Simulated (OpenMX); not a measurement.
# PtS2 (P-3m1) in OpenMX: reference runs, part 2 of 2

OpenMX 3.8.5. Earlier steps stand in the parts before.

### 3 Single point, PBE (atoms moved at random, drawn with an rms of 0.05 Å)

The input, PtS2.dat:

```
System.CurrrentDirectory             ./
System.Name                          PtS2
DATA.PATH                            ./DFT_DATA13
level.of.stdout                      1
level.of.fileout                     0
Species.Number                       2
<Definition.of.Atomic.Species
  Pt  Pt7.0-s3p2d2f1         Pt_PBE13
  S   S7.0-s2p2d1f1          S_PBE13
Definition.of.Atomic.Species>

Atoms.Number                         3
Atoms.SpeciesAndCoordinates.Unit     FRAC
<Atoms.SpeciesAndCoordinates
    1  Pt   -0.0005740000   -0.0065100000    0.0100490000   8.000  8.000
    2  S     0.6671830000    0.3310740000    0.7716870000   3.000  3.000
    3  S     0.3350640000    0.6714820000    0.2343540000   3.000  3.000
Atoms.SpeciesAndCoordinates>

Atoms.UnitVectors.Unit               Ang
<Atoms.UnitVectors
     3.5432000000    0.0000000000    0.0000000000
    -1.7716000000    3.0685012107    0.0000000000
     0.0000000000    0.0000000000    5.0388000000
Atoms.UnitVectors>

scf.XcType                           GGA-PBE
scf.SpinPolarization                 off
scf.ElectronicTemperature            580.226
scf.energycutoff                     400.0
scf.maxIter                          100
scf.EigenvalueSolver                 band
scf.Kgrid                            9 9 5
scf.Mixing.Type                      rmm-diisk
scf.Init.Mixing.Weight               0.05
scf.Min.Mixing.Weight                0.001
scf.Max.Mixing.Weight                0.3
scf.Mixing.History                   25
scf.Mixing.StartPulay                8
scf.criterion                        1.0e-8
scf.stress.tensor                    on
MD.Type                              nomd
```

Potentials or basis: OpenMX 2013 PBE set, Pt7.0-s3p2d2f1, S7.0-s2p2d1f1, grid cutoff 400 Ry.

Run with:

```console
$ openmx PtS2.dat -nt 1 > PtS2.std
```

PtS2.out:

```text
Required cutoff energy (Ryd) for 3D-grids = 400.0000
      Used cutoff energy (Ryd) for 3D-grids = 380.4122, 380.4122, 391.8775
  Num. of grids of a-, b-, and c-axes = 36, 36, 60

  Num.Grid1.    36
  Num.Grid2.    36
  Num.Grid3.    60

  Cell_Volume =    369.696717264972 (Bohr^3)
  GridVol     =      0.004754330212 (Bohr^3)
  Cell vectors (bohr) of the grid cell (gtv)
    gtv_a =  0.185991031187,  0.000000000000,  0.000000000000
    gtv_b = -0.092995515594,  0.161072957885,  0.000000000000
    gtv_c =  0.000000000000,  0.000000000000,  0.158699188521
    |gtv_a| =  0.185991031187
    |gtv_b| =  0.185991031188
    |gtv_c| =  0.158699188521

***********************************************************

***********************************************************
                  SCF history at MD= 1
***********************************************************

   SCF=   1  NormRD=  1.000000000000  Uele= -20.770148979751
   SCF=   2  NormRD=  2.160603057790  Uele= -20.991135575486
   SCF=   3  NormRD=  2.109902373480  Uele= -21.014351255966
   SCF=   4  NormRD=  1.106295607442  Uele= -21.510280132574
   SCF=   5  NormRD=  0.636064097375  Uele= -21.750143942725
   SCF=   6  NormRD=  0.436653708808  Uele= -21.775959779046
   SCF=   7  NormRD=  0.307567928533  Uele= -21.772400913626
   SCF=   8  NormRD=  0.216655820571  Uele= -21.769409075039
   SCF=   9  NormRD=  0.005317596302  Uele= -21.758401506182
   SCF=  10  NormRD=  0.003394422779  Uele= -21.753319410408
   SCF=  11  NormRD=  0.002657446820  Uele= -21.756197489020
   SCF=  12  NormRD=  0.000298499795  Uele= -21.754807571066
   SCF=  13  NormRD=  0.000187513435  Uele= -21.754809689126
   SCF=  14  NormRD=  0.000033808270  Uele= -21.754829127628
   SCF=  15  NormRD=  0.000004424609  Uele= -21.754819950721
   SCF=  16  NormRD=  0.000001093628  Uele= -21.754819143017
   SCF=  17  NormRD=  0.000000309306  Uele= -21.754819604398
   SCF=  18  NormRD=  0.000000043682  Uele= -21.754819665873
   SCF=  19  NormRD=  0.000000002160  Uele= -21.754819667157

***********************************************************
        Total energy (Hartree) at MD = 1
***********************************************************

  Uele.        -21.754819667157

  Ukin.         41.763765798825
  UH0.       -1285.270122757966
  UH1.           0.028390194450
  Una.         -31.784606906314
  Unl.         -11.077184277833
  Uxc0.         -9.680262091276
  Uxc1.         -9.680262091276
  Ucore.      1193.036266244315
  Uhub.          0.000000000000
  Ucs.           0.000000000000
  Uzs.           0.000000000000
  Uzo.           0.000000000000
  Uef.           0.000000000000
  UvdW           0.000000000000
  Utot.       -112.664015887075

  Note:
[... 19 lines left out ...]
  (see also PRB 72, 045121(2005) for the energy contributions)

  Chemical potential (Hartree)      -0.168227523100

***********************************************************
           Eigenvalues (Hartree) of SCF KS-eq.
***********************************************************

   Chemical Potential (Hatree) =  -0.16822752309963
   Number of States            =  28.00000000000009
   Eigenvalues
              Up-spin           Down-spin

   kloop=0
   k1=  -0.44444 k2=  -0.44445 k3=  -0.40000

    1   -2.17091587998785  -2.17091587998785
    2   -2.16942881047410  -2.16942881047410
    3   -2.16153757858723  -2.16153757858723
    4   -0.68328886973299  -0.68328886973299
    5   -0.66682935842979  -0.66682935842979
    6   -0.46331513891976  -0.46331513891976
[... 12 lines left out ...]
   19    0.12491954842144   0.12491954842144
   20    0.16500048645506   0.16500048645506
   [... 46 higher levels ...]
[... 4 lines left out ...]
    1   -2.17091733641763  -2.17091733641763
    2   -2.16942828983305  -2.16942828983305
    3   -2.16154129887441  -2.16154129887441
    4   -0.68191076342444  -0.68191076342444
    5   -0.66987346074810  -0.66987346074810
    6   -0.45934251059595  -0.45934251059595
[... 12 lines left out ...]
   19    0.12185607452808   0.12185607452808
   20    0.17610574846870   0.17610574846870
   [... 46 higher levels ...]

   [... 200 further k-points ...]

   kloop=202
   k1=   0.00000 k2=  -0.00000 k3=   0.00000

    1   -2.16989045069755  -2.16989045069755
    2   -2.16899704880063  -2.16899704880063
    3   -2.16163808571346  -2.16163808571346
    4   -0.75438011098408  -0.75438011098408
    5   -0.63897208431993  -0.63897208431993
    6   -0.44254266671711  -0.44254266671711
[... 12 lines left out ...]
   19    0.10490427533207   0.10490427533207
   20    0.10786760979546   0.10786760979546
   [... 46 higher levels ...]

***********************************************************
                   Mulliken populations
***********************************************************

  Total spin moment (muB)   0.000000000

                    Up spin      Down spin     Sum           Diff
      1   Pt      7.827066967  7.827066967  15.654133934   0.000000000
      2    S      3.081850627  3.081850627   6.163701254   0.000000000
      3    S      3.091082406  3.091082406   6.182164812   0.000000000

 Sum of MulP: up   =    14.00000 down          =    14.00000
              total=    28.00000 ideal(neutral)=    28.00000

  Decomposed Mulliken populations

    1   Pt          Up spin      Down spin     Sum           Diff
            multiple
  s           0    0.166083773  0.166083773   0.332167546   0.000000000
   sum over m      0.166083773  0.166083773   0.332167546   0.000000000
  s           1    0.010044756  0.010044756   0.020089512   0.000000000
   sum over m      0.010044756  0.010044756   0.020089512   0.000000000
  s           2    0.000011254  0.000011254   0.000022508   0.000000000
   sum over m      0.000011254  0.000011254   0.000022508   0.000000000
   sum over m+mul  0.176139783  0.176139783   0.352279566   0.000000000
  px          0    0.995185131  0.995185131   1.990370262   0.000000000
  py          0    0.995079671  0.995079671   1.990159342   0.000000000
  pz          0    0.995598411  0.995598411   1.991196821   0.000000000
   sum over m      2.985863213  2.985863213   5.971726426   0.000000000
  px          1    0.138554408  0.138554408   0.277108817   0.000000000
  py          1    0.137989488  0.137989488   0.275978976   0.000000000
  pz          1    0.120548836  0.120548836   0.241097672   0.000000000
   sum over m      0.397092732  0.397092732   0.794185465   0.000000000
   sum over m+mul  3.382955945  3.382955945   6.765911891   0.000000000
  d3z^2-r^2   0    0.940338709  0.940338709   1.880677418   0.000000000
  dx^2-y^2    0    0.821177924  0.821177924   1.642355848   0.000000000
  dxy         0    0.823182604  0.823182604   1.646365207   0.000000000
  dxz         0    0.770064686  0.770064686   1.540129372   0.000000000
  dyz         0    0.773259464  0.773259464   1.546518928   0.000000000
   sum over m      4.128023387  4.128023387   8.256046773   0.000000000
  d3z^2-r^2   1    0.005383718  0.005383718   0.010767436   0.000000000
  dx^2-y^2    1    0.001708631  0.001708631   0.003417261   0.000000000
  dxy         1    0.002347081  0.002347081   0.004694163   0.000000000
  dxz         1    0.010417817  0.010417817   0.020835634   0.000000000
  dyz         1    0.010070665  0.010070665   0.020141330   0.000000000
[... 55 lines left out ...]
   sum over m      2.055591010  2.055591010   4.111182020   0.000000000
  px          1    0.001831687  0.001831687   0.003663375   0.000000000
  py          1    0.002159017  0.002159017   0.004318033   0.000000000
  pz          1    0.003811859  0.003811859   0.007623718   0.000000000
   sum over m      0.007802563  0.007802563   0.015605126   0.000000000
   sum over m+mul  2.063393573  2.063393573   4.126787147   0.000000000
  d3z^2-r^2   0    0.021227395  0.021227395   0.042454790   0.000000000
  dx^2-y^2    0    0.028625726  0.028625726   0.057251451   0.000000000
  dxy         0    0.027840179  0.027840179   0.055680358   0.000000000
  dxz         0    0.025532282  0.025532282   0.051064564   0.000000000
  dyz         0    0.024475771  0.024475771   0.048951543   0.000000000
   sum over m      0.127701353  0.127701353   0.255402706   0.000000000
   sum over m+mul  0.127701353  0.127701353   0.255402706   0.000000000
  f5z^2-3r^2  0    0.000595087  0.000595087   0.001190174   0.000000000
  f5xz^2-xr^2 0   -0.008458773 -0.008458773  -0.016917546   0.000000000
  f5yz^2-yr^2 0   -0.008354188 -0.008354188  -0.016708375   0.000000000
  fzx^2-zy^2  0   -0.002908885 -0.002908885  -0.005817770   0.000000000
  fxyz        0   -0.002892404 -0.002892404  -0.005784807   0.000000000
  fx^3-3*xy^2 0   -0.009047000 -0.009047000  -0.018093999   0.000000000
  f3yx^2-y^3  0    0.000756329  0.000756329   0.001512659   0.000000000
   sum over m     -0.030309832 -0.030309832  -0.060619665   0.000000000
   sum over m+mul -0.030309832 -0.030309832  -0.060619665   0.000000000

***********************************************************
       xyz-coordinates (Ang) and forces (Hartree/Bohr)
***********************************************************

<coordinates.forces
  3
    1    Pt     1.78110   3.04853   0.05063  -0.003579742040  0.010108684271 -0.015449127306
    2     S     1.77743   1.01590   3.88838   0.000362059864 -0.001878218642 -0.017641880840
    3     S    -0.00240   2.06044   1.18086   0.003252133652 -0.008460161745  0.033116243450
coordinates.forces>

***********************************************************
       Fractional coordinates of the final structure
***********************************************************

     1     Pt     0.99942600000000   0.99349000000000   0.01004900000000
     2      S     0.66718300000000   0.33107400000000   0.77168700000000
     3      S     0.33506400000000   0.67148200000000   0.23435400000000
```

Results:

```yaml
Free_energy: -3065.7441 eV
Pressure: 12.6 GPa
Largest_force: 1.766 eV/Å
Band_gap_on_the_k_mesh: 0.91 eV, indirect (least direct gap 1.02 eV)
Mulliken_charges: Pt +0.35; S -0.16, -0.18 e
```

Forces on the atoms (eV/Å):
```
Pt  -0.184  0.520 -0.794
S    0.019 -0.097 -0.907
S    0.167 -0.435  1.703
```

Levels at points of the mesh, in eV from the valence-band top:
| k point | band 12 | band 13 | band 14 | band 15 | band 16 | band 17 |
| --- | --- | --- | --- | --- | --- | --- |
| (0.00, 0.00, 0.00) | -1.17 | -1.10 | -0.07 | 2.29 | 2.36 | 4.82 |

Caveat: Mulliken charges move with the basis; spin-orbit coupling is left out, which moves the levels of the heavy elements; an odd mesh through Γ misses points on the zone boundary, where band edges often lie; the basis of atomic orbitals isn't converged, which shifts pressures, moduli and gaps.
